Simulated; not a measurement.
## YOF: random displacements

Computed with DFT PBE, scalar-relativistic, plane waves, PAW. The runs took a 420 eV cutoff, a Γ-centred 6×6×6 mesh and Gaussian smearing (0.05 eV). No spin polarisation. Energies are free energies at this smearing, counted from the undisturbed cell; pressure is positive in compression.

The undisturbed cell (relaxed at this level; it needn't be the usual structure):

```
Y O F
1.0
     1.90975    1.10260    6.36963
    -1.90975    1.10260    6.36963
     0.00000   -2.20519    6.36963
Y O F
2 2 2
Direct
  0.24083 0.24083 0.24083
  0.75917 0.75917 0.75917
  0.12181 0.12181 0.12181
  0.87819 0.87819 0.87819
  0.37007 0.37007 0.37007
  0.62993 0.62993 0.62993
```

After a displacement of all atoms with no net shift, the run gives ΔE = 116.1 meV/atom; stress (xx, yy, zz, yz, xz, xy; compression positive) (2.10, 4.03, 2.29, -1.49, -2.32, 0.12) GPa; gap on the mesh 4.91 eV.

```csv
atom,Fx (eV/Å),Fy,Fz
Y1,-0.443,0.377,-0.530
Y2,1.426,0.589,1.960
O3,-0.171,0.085,-1.022
O4,0.974,-1.713,-0.558
F5,-0.754,0.320,-0.622
F6,-1.033,0.343,0.772
```

Q: Which displacements (Å, in the unstrained cell) and strain were applied?

A:
| atom | ux | uy | uz |
| --- | --- | --- | --- |
| Y1 | 0.04 | 0.07 | -0.01 |
| Y2 | -0.21 | -0.15 | -0.14 |
| O3 | -0.05 | -0.04 | 0.05 |
| O4 | -0.07 | 0.18 | 0.06 |
| F5 | 0.11 | -0.05 | 0.03 |
| F6 | 0.18 | 0.00 | 0.00 |
The cell is not strained.

Cost: 1 run of about 0.1 core-minutes, on AMD EPYC 9R45 (Zen 5) (shared hosts).